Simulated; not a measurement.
# Zn2SeS: what symmetry allows forces and stress to be

```
CELL_PARAMETERS angstrom
4.14545 -0.05688 -0.08335
-0.05688 4.14545 -0.08335
-0.11773 -0.11773 5.35872
ATOMIC_POSITIONS crystal
Zn 0.51714 0.00013 0.76333
Zn 0.99987 0.48286 0.23667
Se 0.99553 0.00447 0.50000
S 0.48746 0.51254 0.00000
```

Computed with DFT PBEsol, scalar-relativistic, plane waves, PAW.

Cutoff 420 eV; k points 8×8×6 on the computed 4-atom cell (Γ-centred); Gaussian smearing, width 0.02 eV; no spin polarisation.

This distorted cell has space group C2, with 2 operations.

Q: Without a calculation: in which directions can each atom feel a force?

A: A force must be left unchanged by every operation that keeps its atom in place, so it lies in the space that those operations leave fixed. Atoms that the group maps onto each other feel forces of one size.
```tsv
atom	site symmetry	operations at the site	equivalent to atom	allowed force (Cartesian)
Zn1	1	1	1	any direction
Zn2	1	1	1	any direction
Se3	2	2	3	along (0.71, -0.71, 0.00)
S4	2	2	4	along (0.71, -0.71, 0.00)
```

That leaves 5 independent force components of 12, tied by 1 condition that the forces sum to zero, so 4 remain. A relaxation in this cell that keeps the symmetry moves the atoms in these directions alone.

Q: And the stress tensor?

A: It must be invariant under the point group, which leaves 4 independent components: xx = yy, yz = xz.

Q: Do the computed values obey this?

A: Yes. Forces (eV/Å):
```
Zn1 -0.270  0.096  0.010
Zn2 -0.096  0.270 -0.010
Se3  0.167 -0.167  0.000
S4   0.199 -0.199  0.000
```

Stress (GPa, compression positive, xx yy zz yz xz xy): -7.18 -7.18 -3.91 1.30 1.30 0.77. The program imposes the same operations on density, forces and stress, so this confirms the analysis and is no independent test of the calculation.

Time and hardware: the PBEsol single point behind this (4 atoms in its input) took 53 s on one thread (processor not recorded). The command was `dft run input.yaml --threads 1 --pin off --max-ram 1331MiB --backend cpu --events-out ev --progress --plain --runs-dir out`. The program was a development build.
